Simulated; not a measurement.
MgSe:

```
CELL_PARAMETERS angstrom
4.22147 0.00000 0.00000
-2.11073 3.65590 0.00000
0.00000 0.00000 6.81672
ATOMIC_POSITIONS crystal
Se 0.33333 0.66667 0.37669
Se 0.66667 0.33333 0.87669
Mg 0.33333 0.66667 0.99831
Mg 0.66667 0.33333 0.49831
```

The cell comes from a database or a generator and needn't be the stable form of this composition.

```yaml
Program: an electronic-structure code
Task: single point
Functional: PBE
Potentials_or_basis: all-electron LAPW, scalar-relativistic
Cutoff: 225 eV (chosen from the basis error)
Basis_error_allowed: 0.001 eV/atom
k_mesh: 7 × 7 × 4
Occupations: fermi-dirac, width 0.05 eV
Spin: no spin polarisation
```

On this cell: pressure 1.1 GPa; largest force 0.011 eV/Å; band gap on the k mesh 2.66 eV, direct.

The same run follows on a disturbed copy (atoms moved at random, drawn with an rms of 0.05 Å):

```
Se Mg
1.0
     4.22147    0.00000    0.00000
    -2.11073    3.65590    0.00000
     0.00000    0.00000    6.81672
Se Mg
2 2
Direct
  0.32686 0.66897 0.37520
  0.65941 0.32376 0.87127
  0.32781 0.66311 0.99735
  0.67157 0.34118 0.50094
```

**Question.** What does the disturbed cell give?

**Answer.** The energy moves by +3.6 meV/atom; pressure 1.2 GPa; largest force 0.351 eV/Å; band gap on the k mesh 2.67 eV, direct.

Forces in eV/Å, atoms in the order of the input:
```
Se   0.186  0.087  0.008
Se  -0.026  0.122  0.306
Mg   0.019 -0.103 -0.031
Mg  -0.180 -0.106 -0.282
```

Stress tensor (GPa, compression positive):
```
 0.80  0.32 -0.18
 0.32  0.94 -0.25
-0.18 -0.25  1.81
```

Of two timed runs behind this (PBE single point; inputs of 4 atoms), the shorter took 20 s of wall time and the longer 87 s, on 2 threads of Arm Neoverse V1. Launch command: `dft run input.yaml --threads 2 --pin off --max-ram 6144MiB --backend cpu --events-out ev --progress --plain --runs-dir out`. The hosts were shared with other jobs. The program was a development build.
